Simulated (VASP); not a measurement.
# ZnCu: how does this run end? (relaxation of the cell)

ZnCu, Pm-3m (no. 221), 2 atoms in the cell. optB88-vdW; PAW potentials Zn, Cu (PBE set).

INCAR:
```
GGA = BO
LUSE_VDW = T
AGGAC = 0.0
PARAM1 = 0.1833333333
PARAM2 = 0.22
ISMEAR = 0
SIGMA = 0.07
LWAVE = F
LCHARG = F
NSW = 80
PREC = Low
LASPH = T
LREAL = F
ALGO = Normal
EDIFF = 1E-6
NELM = 91
GGA_COMPAT = F
IBRION = 2
ISIF = 3
EDIFFG = -0.005
NELMIN = 4
ENCUT = 210
POTIM = 0.5
```

KPOINTS:
```
Automatic mesh
0
Gamma
  10 10 10
  0 0 0
```

POSCAR.step1:
```
ZnCu
1.0
    2.9741603123      0.0000000000      0.0000000000
    0.0000000000      2.9741603123      0.0000000000
    0.0000000000      0.0000000000      2.9741603123
Zn Cu
1 1
Direct
    0.5000000000      0.5000000000      0.5000000000
    0.0000000000      0.0000000000      0.0000000000
```

Commands (each step's output is kept before the next begins):
```
cat potpaw_PBE.64/Zn/POTCAR potpaw_PBE.64/Cu/POTCAR > POTCAR
cp POSCAR.step1 POSCAR
mpirun -np 1 vasp_std > vasp.out
cp CONTCAR POSCAR
mpirun -np 1 vasp_std > vasp.out
```

## Answer

VASP stops with «ERROR FEXCP: supplied Exchange-correletion table is too small, maximal index : 5350».

Cause: cell relaxed at a low cutoff.

Changes that mend it:
```
(all steps)
- PREC = Low
- ENCUT = 210
+ PREC = Accurate
+ ENCUT = 440
```

The faulty run was also given a lower NELM, to keep it short.

Time and hardware: 3 timed runs behind this (inputs of 2 atoms; 1 unconverged or failed) lasted 6.5 s to 70 min of wall time each, on one MPI rank of Intel Xeon 6975P-C (Granite Rapids). For example: optB88-vdW cell relaxation, 61 s; optB88-vdW relaxation, 70 min. This isn't a like-for-like benchmark. The hosts were shared, so the times are rough.
